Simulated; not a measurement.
## LaC₂: frozen-core PAW against all-electron methods

```
La C
1.0
    -1.96700    1.96700    3.31886
     1.96700   -1.96700    3.31886
     1.96700    1.96700   -3.31886
La C
1 2
Cartesian
  0.0000 0.0000 0.0000
  0.0000 0.0000 2.6750
  0.0000 0.0000 3.9627
```

Atom numbers follow the list: La1, C2, C3.

The geometry is COD entry 4124622, unchecked; take it as a test cell. The listed cell was then made from it by scaling, straining or moving an atom.

Spin–orbit coupling is left out, though it moves levels of the heavy atoms by tenths of an eV or more.

Levels of theory: DFT, PBEsol, PAW with the program's default frozen-core files, scalar-relativistic; DFT, PBEsol, all-electron LAPW, scalar-relativistic.

For PAW: a Γ-centred 15×15×15 k mesh, Fermi–Dirac smearing of 0.05 eV, cutoff 420 eV, no spin polarisation; the PAW files were made with PBE, and the program remakes their frozen cores for this functional. LAPW targets a basis error of 0.5 meV/atom. The runs share mesh, smearing and spin set-up. Plane-wave (PAW) pressures include the program's estimate of the Pulay term.

Stress and pressure are positive in compression.

PAW results:

```json
{"quantity": "pressure (GPa)", "PAW": "-3.16"}
{"quantity": "stress xx (GPa)", "PAW": "-2.77"}
{"quantity": "stress zz (GPa)", "PAW": "-3.95"}
{"quantity": "force on C2, z (eV/Å)", "PAW": "-0.563"}
```

**Question.** What does all-electron LAPW give for the same quantities?

**Answer.** 
| quantity | LAPW |
| --- | --- |
| pressure (GPa) | -3.15 |
| stress xx (GPa) | -2.74 |
| stress zz (GPa) | -3.96 |
| force on C2, z (eV/Å) | -0.552 |

Run times: of two timed runs behind this (inputs of 3 atoms), the shorter needed 11 s of wall time and the longer 6.1 min, on one thread of Arm Neoverse V2. Launch command: `dft run input.yaml --threads 1 --pin off --max-ram 4096MiB --backend cpu --events-out ev --progress --plain --runs-dir out`. The hosts were shared with other jobs. The program was a development build.
